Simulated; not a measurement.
TlCl:

```
Tl Cl
1.0
     0.00000    3.21955    3.21955
     3.21955    0.00000    3.21955
     3.21955    3.21955    0.00000
Tl Cl
1 1
Direct
  0.00000 0.00000 0.00000
  0.50000 0.50000 0.50000
```

The cell comes from a database or a generator and needn't be the stable form of this composition.

Base run:

* Program: an electronic-structure code
* Functional: RPBE
* Potentials or basis: built-in PAW
* Cutoff: 420 eV (not typed: the program's choice for these potentials)
* k mesh: 7 × 7 × 7
* Occupations: fermi-dirac, width 0.05 eV
* Spin: no spin polarisation

Its results: band gap on the k mesh 2.92 eV, direct; pressure 2.7 GPa.

Q: The run is repeated on the same cell with these changes: functional from RPBE to PBE. What comes out?

A: Band gap on the k mesh 2.72 eV, direct; pressure 0.9 GPa.

PBE binds more tightly than RPBE, so the same cell stands under less pressure.

Caveats: the k mesh misses the band edges, so the gap on the mesh is wider than the one along the path; spin-orbit coupling is left out, which as a rule narrows the gap of such compounds by several tenths of an eV; the PAW data sets come from PBE, with cores solved anew for the run's functional, which leaves a small shift of forces and pressure (some runs).

Wall times with 2 atoms in the input: PBE band structure, 2.5 s; RPBE band structure, 2.6 s. They ran on 2 threads of Arm Neoverse V1. Launch command: `dft run input.yaml --threads 2 --pin off --max-ram 5632MiB --backend cpu --events-out ev --progress --plain --runs-dir out`. The times give a sense of scale, and aren't a controlled comparison. The hosts were shared, and the program was a development build.
